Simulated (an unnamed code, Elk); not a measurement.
How settings move the results for LuTe

```
Lu Te
1.0
     0.00000    3.00691    3.00691
     3.00691    0.00000    3.00691
     3.00691    3.00691    0.00000
Lu Te
1 1
Direct
  0.00000 0.00000 0.00000
  0.50000 0.50000 0.50000
```

Atom numbers follow the list: Lu1, Te2.

The cell is the one relaxed in the Materials Project (mp-1254), not relaxed further here; entries there can be hypothetical.

No spin–orbit coupling, which matters for the heavy atoms here.

Sphere radii of the base run: Lu 2.72, Te 2.52 bohr.

Method: DFT, PBE, all-electron APW+lo, Dirac cores, scalar-relativistic bands (Elk 11.2.3 with local patches).

Settings: a Γ-centred 10×10×10 k mesh, Fermi–Dirac smearing of 0.0544 eV, R·Kmax = 8 on the mean sphere radius, lmax = 10, no spin polarisation; the unnamed code's LAPW agrees with Elk's plain run of this crystal in finding no gap (where the two part, Elk's levels and gaps are left out). One setting is then changed at a time.

```csv
lmaxo,free energy less the base's (meV/atom),Lu1 1s below the Fermi level (eV),charge in the sphere of Lu1 (e),loops,basis size at Γ
7 (base),0.0,63162.19,69.103,18,218
3,44.6,63162.18,69.097,18,218
9,0.6,63162.19,69.103,18,218
```

Wall time of the runs with 2 atoms in the input: unnamed code, 28 s. They ran on one thread of Arm Neoverse V2 (where recorded). Each time covers all that its run computed. Some hosts were shared, and the unnamed code was a development build.
